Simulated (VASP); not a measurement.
# SiRu (Pm-3m) in VASP: notebook

The runs below take SiRu through single point, with PBE.

Program: VASP 6.6.1. These are calculated values, not measurements. Logs are shortened: lines on timing, memory, paths and dates and some standing lists are left out, and cuts for length are marked.

## 1. Starting point

Symmetry: Pm-3m, No. 221, cubic system. The conventional cell has a = 2.916 Å, b = 2.916 Å, c = 2.916 Å, α = 90.00°, β = 90.00°, γ = 90.00°. Ru (site symmetry m-3m) has 8 Si at 2.53 Å as nearest neighbours. Around Si (site symmetry m-3m) lie 8 Ru at 2.53 Å.

The cell comes from a database or a generator and needn't be the stable form of this composition.

## 2. Single point, PBE

File INCAR:

```
PREC     = Accurate       # precision mode
ENCUT    = 400            # plane-wave cutoff, eV
EDIFF    = 1E-7           # SCF threshold, eV
ISMEAR   = 1              # smearing method
SIGMA    = 0.15           # smearing width, eV
LREAL    = False          # projectors in reciprocal space
LASPH    = True           # aspherical terms in the spheres
NELM     = 100            # most SCF steps
ALGO     = Normal         # electronic algorithm
ISIF     = 2              # what is computed and relaxed
LWAVE    = False          # write WAVECAR
LCHARG   = False          # write CHGCAR
GGA      = PE             # functional
NBANDS   = 16             # bands
ADDGRID  = False
```

File KPOINTS:

```
regular mesh
0
Gamma
  14 14 14
```

File POSCAR:

```
SiRu
1.0
    2.9161240700      0.0000000000      0.0000000000
    0.0000000000      2.9161240700      0.0000000000
    0.0000000000      0.0000000000      2.9161240700
Ru Si
1 1
Direct
    0.0000000000      0.0000000000      0.0000000000
    0.5000000000      0.5000000000      0.5000000000
```

Potentials or basis: VASP PAW PBE potentials, release 64 (Ru_pv, Si).

Started as:

```console
cat potpaw_PBE.64/Ru_pv/POTCAR potpaw_PBE.64/Si/POTCAR > POTCAR
mpirun -np 1 vasp_std > vasp.out
```

OUTCAR:

```text
PREC = Accurate
   ENCUT = 400
   EDIFF = 1E-7
   ISMEAR = 1
   LREAL = False
   LASPH = True
   NELM = 100
   ISIF = 2
   GGA = PE

 Found    120 irreducible k-points:

 Following reciprocal coordinates:
            Coordinates               Weight
  0.000000  0.000000  0.000000      1.000000
  0.071429  0.000000  0.000000      6.000000
  0.142857  0.000000  0.000000      6.000000
  0.214286  0.000000  0.000000      6.000000
  0.285714  0.000000  0.000000      6.000000
  0.357143  0.000000  0.000000      6.000000
   k-points           NKPTS =    120   k-points in BZ     NKDIM =    120   number of bands    NBANDS=     16
   number of dos      NEDOS =    301   number of ions     NIONS =      2
   total plane-waves  NPLWV =   8000
   dimension x,y,z NGX =    20 NGY =   20 NGZ =   20
   dimension x,y,z NGXF=    40 NGYF=   40 NGZF=   40
   ions per type =               1   1
   NGX,Y,Z   is equivalent  to a cutoff of  11.40, 11.40, 11.40 a.u.
   NGXF,Y,Z  is equivalent  to a cutoff of  22.80, 22.80, 22.80 a.u.
 SYSTEM =  unknown system
   PREC   = accura    normal or accurate (medium, high low for compatibility)
   ISTART =      0    job   : 0-new  1-cont  2-samecut
   ICHARG =      2    charge: 1-file 2-atom 10-const
   ISPIN  =      1    spin polarized calculation?
   LNONCOLLINEAR =      F non collinear calculations
   LSORBIT =      F    spin-orbit coupling
   LASPH  =      T    aspherical Exc in radial PAW
   ENCUT  =  400.0 eV  29.40 Ry    5.42 a.u.   4.76  4.76  4.76*2*pi/ulx,y,z
   NELM   =    100;   NELMIN=  2; NELMDL= -5     # of ELM steps
   EDIFF  = 0.1E-06   stopping-criterion for ELM
   LREAL  =      F    real-space projection
   EDIFFG = 0.1E-05   stopping-criterion for IOM
   NSW    =      0    number of steps for IOM
   IBRION =     -1    ionic relax: 0-MD 1-quasi-New 2-CG
   NFREE  =      0    steps in history (QN), initial steepest desc. (CG)
   ISIF   =      2    stress and relaxation
   ISYM   =      2    0-nonsym 1-usesym 2-fastsym
   POTIM  = 0.5000    time-step for ionic-motion
   TEBEG  =    0.0;   TEEND  =   0.0 temperature during run
   PSTRESS=    0.0 pullay stress
   NELECT =      18.0000    total number of electrons
   NUPDOWN=      -1.0000    fix difference up-down
   EMIN   =  10.00;   EMAX   =-10.00  energy-range for DOS
   EFERMI =   0.00;   METHOD = LEGACY
   ISMEAR =     1;   SIGMA  =   0.15  broadening in eV -4-tet -1-fermi 0-gaus
   EFERMI_NEDOS =   21; number of points for ismear=-14 and -15
   IALGO  =     38    algorithm
   IMIX   =      4    mixing-type and parameters
     AMIX     =   0.40;   BMIX     =  1.00
     AMIX_MAG =   1.60;   BMIX_MAG =  1.00
  volume/ion in A,a.u.               =      12.40        83.67
  Fermi-wavevector in a.u.,A,eV,Ry     =   1.471272  2.780301 29.451737  2.164642
  Thomas-Fermi vector in A             =   2.586428
   LORBIT       =      0    0 simple, 1 ext, 2 COOP (PROOUT), +10 PAW based schemes
   GGA     = PE    functional components
   LHFCALC =     F    Hartree Fock is set to
   AEXX    =    0.0000 exact exchange contribution
   IVDW    =     0    specifies the selected vdW correction
   LEPSILON=     F    determine dielectric tensor
   LRPA    =     F    only Hartree local field effects (RPA)
 non-spin polarized calculation
 Methfessel and Paxton  Order N= 1 SIGMA  =   0.15
  energy-cutoff  :      400.00
  volume of cell :       24.80
 maximum number of plane-waves:       468
 NGX is ok and might be reduce to    20
   NGX =  9   NGY =  9   NGZ =  9

 number of electron      18.0000012 magnetization

 Free energy of the ion-electron system (eV)
  ---------------------------------------------------
  ext. energy  EPLUGINS =         0.00000000
  ---------------------------------------------------
  free energy    TOTEN  =       -15.89754469 eV

  energy without entropy =      -15.89775206  energy(sigma->0) =      -15.89761381

 E-fermi :  13.5241     XC(G=0): -13.2478

 val. band max:       13.5180568817   @ k =   0.5000   0.4286   0.3571
 cond. band min:      13.6204843116   @ k =   0.5000   0.5000   0.4286
 fundamental gap:      0.1024274299
 Fermi energy:        13.5240627721

 k-point     1 :       0.0000    0.0000    0.0000
  band No.  band energies     occupation
      1     -29.4093      2.00000
      2     -29.4093      2.00000
      3     -29.4093      2.00000
      4       0.2306      2.00000
      5       8.3142      2.00000
      6       8.3142      2.00000
[... 8 lines left out ...]
     15      24.4654      0.00000
     16      25.0167      0.00000

 k-point     2 :       0.0714    0.0000    0.0000
  band No.  band energies     occupation
      1     -29.4235      2.00000
      2     -29.4081      2.00000
      3     -29.4081      2.00000
      4       0.3308      2.00000
      5       8.3235      2.00000
      6       8.3555      2.00000
[... 8 lines left out ...]
     15      24.4685      0.00000
     16      25.3538      0.00000

 k-point     3 :       0.1429    0.0000    0.0000
  band No.  band energies     occupation
      1     -29.4627      2.00000
      2     -29.4043      2.00000
      3     -29.4043      2.00000
      4       0.6270      2.00000
      5       8.2992      2.00000
      6       8.4748      2.00000
[... 8 lines left out ...]
     15      24.4722      0.00000
     16      26.4971      0.00000

 k-point     4 :       0.2143    0.0000    0.0000
  band No.  band energies     occupation
      1     -29.5190      2.00000
      2     -29.3991      2.00000
      3     -29.3991      2.00000
      4       1.1071      2.00000
      5       8.0943      2.00000
      6       8.6567      2.00000
[... 8 lines left out ...]
     15      24.4742      0.00000
     16      28.2838      0.00000

 k-point     5 :       0.2857    0.0000    0.0000
  band No.  band energies     occupation
      1     -29.5816      2.00000
      2     -29.3935      2.00000
      3     -29.3935      2.00000
      4       1.7521      2.00000
      5       7.5633      2.00000
      6       8.8739      2.00000
[... 8 lines left out ...]
     15      24.4748      0.00000
     16      26.8452      0.00000

 k-point     6 :       0.3571    0.0000    0.0000
  band No.  band energies     occupation
      1     -29.6377      2.00000
      2     -29.3884      2.00000
      3     -29.3884      2.00000
      4       2.5343      2.00000
      5       6.7289      2.00000
      6       9.0864      2.00000
[... 8 lines left out ...]
     15      24.4741      0.00000
     16      25.3621      0.00000

 [... further k-points ...]
[... 5 lines left out ...]
  --------------------------------------------------------------------------------------
  -------------------------------------------------------------------------------------
  Total        0.7507342      0.7507342      0.7507342     -0.0000000     -0.0000000      0.0000000
  in kB       48.5041364     48.5041364     48.5041364     -0.0000000     -0.0000000      0.0000000
  external PRESSURE =      48.5041364 kB  Pullay stress =       0.0000000 kB

 VOLUME and BASIS-vectors are now :
 -----------------------------------------------------------------------------
  energy-cutoff  :      400.00
  volume of cell :       24.80
      direct lattice vectors                 reciprocal lattice vectors
     2.916124070  0.000000000  0.000000000     0.342920938  0.000000000  0.000000000
     0.000000000  2.916124070  0.000000000     0.000000000  0.342920938  0.000000000
     0.000000000  0.000000000  2.916124070     0.000000000  0.000000000  0.342920938

 POSITION                                       TOTAL-FORCE (eV/Angst)
 -----------------------------------------------------------------------------------
      0.00000      0.00000      0.00000         0.000000      0.000000      0.000000
      1.45806      1.45806      1.45806         0.000000      0.000000      0.000000
 -----------------------------------------------------------------------------------
    total drift:                                0.000000      0.000000      0.000000

  FREE ENERGIE OF THE ION-ELECTRON SYSTEM (eV)
  ---------------------------------------------------
  free  energy   TOTEN  =       -15.8975446858 eV

  energy  without entropy=      -15.8977520624  energy(sigma->0) =      -15.89761381
```

Run time: 12 s. Hardware: 1 thread of Intel Xeon 6975P-C (Granite Rapids), shared host; peak memory 0.14 GiB.

These settings aren't checked as converged: the numbers below hold their error.

Results:

- Free energy: -15.8975 eV
- Pressure: 4.9 GPa
- Band gap on the k mesh: none (metal or under the smearing width)

## 3. Single point, PBE

INCAR, as its differences from that of step 2:

```diff
@@ -1,3 +1,3 @@
 PREC     = Accurate       # precision mode
-ENCUT    = 400            # plane-wave cutoff, eV
+ENCUT    = 600            # plane-wave cutoff, eV
 EDIFF    = 1E-7           # SCF threshold, eV
```

File KPOINTS:

```
regular mesh
0
Gamma
  12 12 12
```

POSCAR is that of step 2.

Potentials or basis: VASP PAW PBE potentials, release 64 (Ru_pv, Si).

Started as:

```console
cat potpaw_PBE.64/Ru_pv/POTCAR potpaw_PBE.64/Si/POTCAR > POTCAR
mpirun -np 1 vasp_std > vasp.out
```

OUTCAR:

```text
PREC = Accurate
   ENCUT = 600
   EDIFF = 1E-7
   ISMEAR = 1
   LREAL = False
   LASPH = True
   NELM = 100
   ISIF = 2
   GGA = PE

 Found     84 irreducible k-points:

 Following reciprocal coordinates:
            Coordinates               Weight
  0.000000  0.000000  0.000000      1.000000
  0.083333  0.000000  0.000000      6.000000
  0.166667  0.000000  0.000000      6.000000
  0.250000  0.000000  0.000000      6.000000
  0.333333  0.000000  0.000000      6.000000
  0.416667  0.000000  0.000000      6.000000
   k-points           NKPTS =     84   k-points in BZ     NKDIM =     84   number of bands    NBANDS=     16
   number of dos      NEDOS =    301   number of ions     NIONS =      2
   total plane-waves  NPLWV =  13824
   dimension x,y,z NGX =    24 NGY =   24 NGZ =   24
   dimension x,y,z NGXF=    48 NGYF=   48 NGZF=   48
   ions per type =               1   1
   NGX,Y,Z   is equivalent  to a cutoff of  13.68, 13.68, 13.68 a.u.
   NGXF,Y,Z  is equivalent  to a cutoff of  27.36, 27.36, 27.36 a.u.
 SYSTEM =  unknown system
   PREC   = accura    normal or accurate (medium, high low for compatibility)
   ISTART =      0    job   : 0-new  1-cont  2-samecut
   ICHARG =      2    charge: 1-file 2-atom 10-const
   ISPIN  =      1    spin polarized calculation?
   LNONCOLLINEAR =      F non collinear calculations
   LSORBIT =      F    spin-orbit coupling
   LASPH  =      T    aspherical Exc in radial PAW
   ENCUT  =  600.0 eV  44.10 Ry    6.64 a.u.   5.82  5.82  5.82*2*pi/ulx,y,z
   NELM   =    100;   NELMIN=  2; NELMDL= -5     # of ELM steps
   EDIFF  = 0.1E-06   stopping-criterion for ELM
   LREAL  =      F    real-space projection
   EDIFFG = 0.1E-05   stopping-criterion for IOM
   NSW    =      0    number of steps for IOM
   IBRION =     -1    ionic relax: 0-MD 1-quasi-New 2-CG
   NFREE  =      0    steps in history (QN), initial steepest desc. (CG)
   ISIF   =      2    stress and relaxation
   ISYM   =      2    0-nonsym 1-usesym 2-fastsym
   POTIM  = 0.5000    time-step for ionic-motion
   TEBEG  =    0.0;   TEEND  =   0.0 temperature during run
   PSTRESS=    0.0 pullay stress
   NELECT =      18.0000    total number of electrons
   NUPDOWN=      -1.0000    fix difference up-down
   EMIN   =  10.00;   EMAX   =-10.00  energy-range for DOS
   EFERMI =   0.00;   METHOD = LEGACY
   ISMEAR =     1;   SIGMA  =   0.15  broadening in eV -4-tet -1-fermi 0-gaus
   EFERMI_NEDOS =   21; number of points for ismear=-14 and -15
   IALGO  =     38    algorithm
   IMIX   =      4    mixing-type and parameters
     AMIX     =   0.40;   BMIX     =  1.00
     AMIX_MAG =   1.60;   BMIX_MAG =  1.00
  volume/ion in A,a.u.               =      12.40        83.67
  Fermi-wavevector in a.u.,A,eV,Ry     =   1.471272  2.780301 29.451737  2.164642
  Thomas-Fermi vector in A             =   2.586428
   LORBIT       =      0    0 simple, 1 ext, 2 COOP (PROOUT), +10 PAW based schemes
   GGA     = PE    functional components
   LHFCALC =     F    Hartree Fock is set to
   AEXX    =    0.0000 exact exchange contribution
   IVDW    =     0    specifies the selected vdW correction
   LEPSILON=     F    determine dielectric tensor
   LRPA    =     F    only Hartree local field effects (RPA)
 non-spin polarized calculation
 Methfessel and Paxton  Order N= 1 SIGMA  =   0.15
  energy-cutoff  :      600.00
  volume of cell :       24.80
 maximum number of plane-waves:       844
 NGX is ok and might be reduce to    24
   NGX = 11   NGY = 11   NGZ = 11

 number of electron      18.0000002 magnetization

 Free energy of the ion-electron system (eV)
  ---------------------------------------------------
  ext. energy  EPLUGINS =         0.00000000
  ---------------------------------------------------
  free energy    TOTEN  =       -15.89593324 eV

  energy without entropy =      -15.89534833  energy(sigma->0) =      -15.89573827

 E-fermi :  13.4841     XC(G=0): -13.2473

 val. band max:       13.4744769646   @ k =   0.5000   0.4167   0.2500
 cond. band min:      13.5805376937   @ k =   0.5000   0.4167   0.2500
 fundamental gap:      0.1060607291
 Fermi energy:        13.4841097812

 k-point     1 :       0.0000    0.0000    0.0000
  band No.  band energies     occupation
      1     -29.4116      2.00000
      2     -29.4116      2.00000
      3     -29.4116      2.00000
      4       0.2316      2.00000
      5       8.3127      2.00000
      6       8.3127      2.00000
[... 8 lines left out ...]
     15      24.4546      0.00000
     16      25.0186      0.00000

 k-point     2 :       0.0833    0.0000    0.0000
  band No.  band energies     occupation
      1     -29.4309      2.00000
      2     -29.4100      2.00000
      3     -29.4100      2.00000
      4       0.3677      2.00000
      5       8.3233      2.00000
      6       8.3688      2.00000
[... 8 lines left out ...]
     15      24.4582      0.00000
     16      25.4871      0.00000

 k-point     3 :       0.1667    0.0000    0.0000
  band No.  band energies     occupation
      1     -29.4830      2.00000
      2     -29.4054      2.00000
      3     -29.4054      2.00000
      4       0.7683      2.00000
      5       8.2587      2.00000
      6       8.5280      2.00000
[... 8 lines left out ...]
     15      24.4614      0.00000
     16      27.0451      0.00000

 k-point     4 :       0.2500    0.0000    0.0000
  band No.  band energies     occupation
      1     -29.5537      2.00000
      2     -29.3991      2.00000
      3     -29.3991      2.00000
      4       1.4113      2.00000
      5       7.8725      2.00000
      6       8.7615      2.00000
[... 8 lines left out ...]
     15      24.4629      0.00000
     16      27.6094      0.00000

 k-point     5 :       0.3333    0.0000    0.0000
  band No.  band energies     occupation
      1     -29.6238      2.00000
      2     -29.3927      2.00000
      3     -29.3927      2.00000
      4       2.2615      2.00000
      5       7.0314      2.00000
      6       9.0174      2.00000
[... 8 lines left out ...]
     15      24.4628      0.00000
     16      25.8456      0.00000

 k-point     6 :       0.4167    0.0000    0.0000
  band No.  band energies     occupation
      1     -29.6745      2.00000
      2     -29.3881      2.00000
      3     -29.3881      2.00000
      4       3.2544      2.00000
      5       5.9265      2.00000
      6       9.2223      2.00000
[... 8 lines left out ...]
     15      24.1885      0.00000
     16      24.1885      0.00000

 [... further k-points ...]
[... 5 lines left out ...]
  --------------------------------------------------------------------------------------
  -------------------------------------------------------------------------------------
  Total        0.8447853      0.8447853      0.8447853      0.0000000      0.0000000     -0.0000000
  in kB       54.5806795     54.5806795     54.5806795      0.0000000      0.0000000     -0.0000000
  external PRESSURE =      54.5806795 kB  Pullay stress =       0.0000000 kB

 VOLUME and BASIS-vectors are now :
 -----------------------------------------------------------------------------
  energy-cutoff  :      600.00
  volume of cell :       24.80
      direct lattice vectors                 reciprocal lattice vectors
     2.916124070  0.000000000  0.000000000     0.342920938  0.000000000  0.000000000
     0.000000000  2.916124070  0.000000000     0.000000000  0.342920938  0.000000000
     0.000000000  0.000000000  2.916124070     0.000000000  0.000000000  0.342920938

 POSITION                                       TOTAL-FORCE (eV/Angst)
 -----------------------------------------------------------------------------------
      0.00000      0.00000      0.00000         0.000000      0.000000      0.000000
      1.45806      1.45806      1.45806         0.000000      0.000000      0.000000
 -----------------------------------------------------------------------------------
    total drift:                                0.000000      0.000000      0.000000

  FREE ENERGIE OF THE ION-ELECTRON SYSTEM (eV)
  ---------------------------------------------------
  free  energy   TOTEN  =       -15.8959332400 eV

  energy  without entropy=      -15.8953483314  energy(sigma->0) =      -15.89573827
```

It took 10 s on 1 thread of Intel Xeon 6975P-C (Granite Rapids), shared host; peak memory 0.16 GiB.

The run converged, but some of its settings lie outside the range that counts as converged, so its numbers aren't taken as properties of the crystal.

What came out:

```yaml
Free_energy: -15.8959 eV
Pressure: 5.5 GPa
Band_gap_on_the_k_mesh: none (metal or under the smearing width)
```

## 4. Single point, PBE

INCAR, as its differences from that of step 3:

```diff
@@ -1,3 +1,3 @@
 PREC     = Accurate       # precision mode
-ENCUT    = 600            # plane-wave cutoff, eV
+ENCUT    = 350            # plane-wave cutoff, eV
 EDIFF    = 1E-7           # SCF threshold, eV
```

File KPOINTS:

```
regular mesh
0
Gamma
  16 16 16
```

POSCAR is that of step 3.

Started as:

```console
cat potpaw_PBE.64/Ru_pv/POTCAR potpaw_PBE.64/Si/POTCAR > POTCAR
mpirun -np 1 vasp_std > vasp.out
```

Run time: 12 s. Hardware: 1 thread of Intel Xeon 6975P-C (Granite Rapids), shared host; peak memory 0.14 GiB.

The run converged, but some of its settings lie outside the range that counts as converged, so its numbers aren't taken as properties of the crystal.

Results:

- Free energy: -15.8922 eV
- Pressure: 4.5 GPa
- Band gap on the k mesh: none (metal or under the smearing width)

## 5. Single point, PBE

INCAR, as its differences from that of step 4:

```diff
@@ -1,3 +1,3 @@
 PREC     = Accurate       # precision mode
-ENCUT    = 350            # plane-wave cutoff, eV
+ENCUT    = 500            # plane-wave cutoff, eV
 EDIFF    = 1E-7           # SCF threshold, eV
```

File KPOINTS:

```
regular mesh
0
Gamma
  14 14 14
```

POSCAR is that of step 4.

Started as:

```console
cat potpaw_PBE.64/Ru_pv/POTCAR potpaw_PBE.64/Si/POTCAR > POTCAR
mpirun -np 1 vasp_std > vasp.out
```

It took 13 s on 1 thread of Intel Xeon 6975P-C (Granite Rapids), shared host; peak memory 0.17 GiB.

These settings aren't checked as converged: the numbers below hold their error.

What came out:

| Quantity | Value |
| --- | --- |
| Free energy | -15.8995 eV |
| Pressure | 5.4 GPa |
| Band gap on the k mesh | none (metal or under the smearing width) |

## 6. For comparison

An earlier run on the cell as given: functional PBE; potentials or basis VASP PAW PBE potentials, release 64 (Ru_pv, Si); cutoff 520 eV; k mesh 9 × 9 × 9; occupations fermi-dirac, width 0.05 eV; no spin polarisation.

* Pressure: 5.7 GPa
* Band gap on the k mesh: none (metal or under the smearing width)
